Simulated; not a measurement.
**SnSe (Fm-3m): a single-point run**

Aim: a sound single-point run of SnSe (Fm-3m). The structure is shown as the input types it.

Method: DFT PBE, scalar-relativistic, plane waves, PAW.

### Step 1. The structure to begin with

Symmetry: Fm-3m, No. 225, cubic system. Conventional cell: a = 6.061 Å, b = 6.061 Å, c = 6.061 Å, α = 90.00°, β = 90.00°, γ = 90.00°. Sn (site symmetry m-3m) is surrounded by 6 Se at 3.03 Å. Se (site symmetry m-3m) has 6 Sn at 3.03 Å in its first shell of neighbours.

Structure file:

```
Sn Se
1.0
     0.00000    3.03053    3.03053
     3.03053    0.00000    3.03053
     3.03053    3.03053    0.00000
Sn Se
1 1
Direct
  0.00000 0.00000 0.00000
  0.50000 0.50000 0.50000
```

### Step 2. Running it

The input, input.yaml:

```yaml
crystal:
  lattice:
    - [0.0, 3.030534968, 3.030534968]
    - [3.030534968, 0.0, 3.030534968]
    - [3.030534968, 3.030534968, 0.0]
  atoms:
    - { symbol: Sn, position: [0.0, 0.0, 0.0] }
    - { symbol: Se, position: [0.5, 0.5, 0.5] }
basis:
  ecutwfc: 420
  ecutrho_ratio: 4
kpoints:
  mp_grid: { grid: [10, 10, 10] }
hamiltonian:
  xc: pbe
scf:
  occupations: { method: fixed }
  max_iter: 80
output:
  forces: true
  stress: true
```

Started as:

```console
> dft run input.yaml --threads 4 --pin off --max-ram 7168MiB --backend cpu --events-out ev --progress --plain --runs-dir out
```

What happens when this is run?

This run ends as converged. Convergence says nothing about whether the input makes sense.

Fixed occupations are right only where a gap separates filled from empty bands at every k-point. This system has one (0.49 eV on the mesh), so they are sound here.

The occupations need no remedy; a run with other occupations serves as a check.

Run time: one of the runs behind this, the PBE single point (2 atoms in its input), took 0.88 s of wall time on 4 threads of Arm Neoverse V2, with a peak memory of 0.37 GiB. The host was shared, so the time is rough. The program was a development build.
